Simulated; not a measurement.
(011) slab cut from the bulk of Al2Ru, Fddd (No. 70); the slab's formula is Al2Ru:

```yaml
crystal:
  lattice:
    - [4.73813, 0.00000, 0.00000]
    - [0.00000, 5.97723, 0.00000]
    - [0.00000, 0.00000, 25.96272]
  atoms:
    - { symbol: Al, position: [0.25000, 0.79858, 0.28888] }
    - { symbol: Al, position: [0.50000, 0.29858, 0.28888] }
    - { symbol: Ru, position: [0.75000, 0.95375, 0.32807] }
    - { symbol: Ru, position: [0.00000, 0.45375, 0.32807] }
    - { symbol: Al, position: [0.25000, 0.10892, 0.36727] }
    - { symbol: Al, position: [0.50000, 0.60892, 0.36727] }
    - { symbol: Al, position: [0.75000, 0.25233, 0.40349] }
    - { symbol: Al, position: [0.00000, 0.75233, 0.40349] }
    - { symbol: Ru, position: [0.25000, 0.40750, 0.44269] }
    - { symbol: Ru, position: [0.50000, 0.90750, 0.44269] }
    - { symbol: Al, position: [0.75000, 0.56267, 0.48189] }
    - { symbol: Al, position: [0.00000, 0.06267, 0.48189] }
    - { symbol: Al, position: [0.25000, 0.70607, 0.51811] }
    - { symbol: Al, position: [0.50000, 0.20607, 0.51811] }
    - { symbol: Ru, position: [0.75000, 0.86125, 0.55731] }
    - { symbol: Ru, position: [0.00000, 0.36125, 0.55731] }
    - { symbol: Al, position: [0.25000, 0.01642, 0.59651] }
    - { symbol: Al, position: [0.50000, 0.51642, 0.59651] }
    - { symbol: Al, position: [0.75000, 0.15982, 0.63273] }
    - { symbol: Al, position: [0.00000, 0.65982, 0.63273] }
    - { symbol: Ru, position: [0.25000, 0.31499, 0.67193] }
    - { symbol: Ru, position: [0.50000, 0.81499, 0.67193] }
    - { symbol: Al, position: [0.75000, 0.47017, 0.71112] }
    - { symbol: Al, position: [0.00000, 0.97017, 0.71112] }
```

All numbers below come from an electronic-structure code, DFT PBE, scalar-relativistic, plane waves, PAW. Cutoff 420 eV; k points 7×6×1 on the computed 24-atom cell (Γ-centred); Gaussian smearing, width 0.05 eV; no spin polarisation. The cell repeats along c with a dipole correction in the vacuum.

**Question.** What forces act on the atoms?

**Answer.**
| atom | Fx (eV/Å) | Fy (eV/Å) | Fz (eV/Å) |
| --- | --- | --- | --- |
| Al1 | -0.256 | 0.093 | 0.421 |
| Al2 | 0.256 | 0.093 | 0.421 |
| Ru3 | -0.126 | 0.084 | 0.309 |
| Ru4 | 0.126 | 0.084 | 0.309 |
| Al5 | -0.067 | 0.113 | -0.442 |
| Al6 | 0.067 | 0.113 | -0.442 |
| Al7 | 0.072 | -0.176 | -0.368 |
| Al8 | -0.072 | -0.176 | -0.368 |
| Ru9 | -0.011 | -0.048 | 0.106 |
| Ru10 | 0.011 | -0.048 | 0.106 |
| Al11 | 0.003 | -0.020 | 0.010 |
| Al12 | -0.003 | -0.020 | 0.010 |
| Al13 | 0.003 | 0.020 | -0.010 |
| Al14 | -0.003 | 0.020 | -0.010 |
| Ru15 | -0.011 | 0.048 | -0.106 |
| Ru16 | 0.011 | 0.048 | -0.106 |
| Al17 | 0.072 | 0.176 | 0.368 |
| Al18 | -0.072 | 0.176 | 0.368 |
| Al19 | -0.067 | -0.113 | 0.442 |
| Al20 | 0.067 | -0.113 | 0.442 |
| Ru21 | -0.126 | -0.084 | -0.309 |
| Ru22 | 0.126 | -0.084 | -0.309 |
| Al23 | -0.256 | -0.093 | -0.421 |
| Al24 | 0.256 | -0.093 | -0.421 |

Cost: 1 run of about 5.5 core-minutes, on Intel Xeon Processor @ 2.50GHz (Skylake/Cascade Lake) (shared hosts).